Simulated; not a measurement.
**Energy landscape near a TaSeS structure**

These are results of DFT PBE, scalar-relativistic, plane waves, PAW, not measurements.

Cutoff 420 eV; k points 15×15×8 on the computed 3-atom cell (Γ-centred); Gaussian smearing, width 0.10 eV; no spin polarisation.

Reference cell:

```yaml
crystal:
  lattice:
    - [3.43333, 0.00000, 0.00000]
    - [-1.71666, 2.97335, 0.00000]
    - [0.00000, 0.00000, 6.39995]
  atoms:
    - { symbol: Ta, position: [0.00000, 0.00000, 0.01060] }
    - { symbol: Se, position: [0.66667, 0.33333, 0.74391] }
    - { symbol: S, position: [0.33333, 0.66667, 0.24549] }
```

Each variant moves atoms of this cell by the vectors given, if any (Å), and then applies a symmetric strain (tensor components, Cartesian axes). The reference cell isn't relaxed at this level. Energies are per atom at zero smearing, counted from the lowest variant. Pressure is positive in compression.

1. strain (xx yy zz yz xz xy, %) -1.21 -1.21 4.79 0.00 0.00 0.00; moves: Ta1 (0.000, 0.000, 0.096); Se2 (0.000, 0.000, -0.212); S3 (0.000, 0.000, 0.115)
2. strain (xx yy zz yz xz xy, %) -5.92 -5.92 0.08 0.00 0.00 0.00; moves: Ta1 (0.000, 0.000, -0.031); Se2 (0.000, 0.000, 0.084); S3 (0.000, 0.000, -0.053)
3. strain (xx yy zz yz xz xy, %) -3.75 -3.75 2.25 0.00 0.00 0.00; moves: Ta1 (0.000, 0.000, 0.046); Se2 (0.000, 0.000, 0.039); S3 (0.000, 0.000, -0.085)

| result | ΔE (meV/atom) | P (GPa) | largest force (eV/Å) |
| --- | --- | --- | --- |
| A | 191.2 | -10.97 | 3.16 |
| B | 137.0 | 23.93 | 3.37 |
| C | 0.0 | 11.66 | 2.19 |

(1) Which variant gave which result?

Spin–orbit coupling is left out, which can shift energies with elements as heavy as these. Spin polarisation was left out, and a magnetic state may lie lower.

## Answers

(1) A is 1, B is 2, C is 3. The pressure falls as the cell grows: from the smallest volume to the largest the variants are 2, 3, 1.

Time and hardware: 3 timed runs behind this (PBE single point; inputs of 3 atoms) needed 36 to 50 s of wall time each, on one thread (processor not recorded). Launch command: `dft run input.yaml --threads 1 --pin off --max-ram 1331MiB --backend cpu --events-out ev --progress --plain --runs-dir out`. The program was a development build.
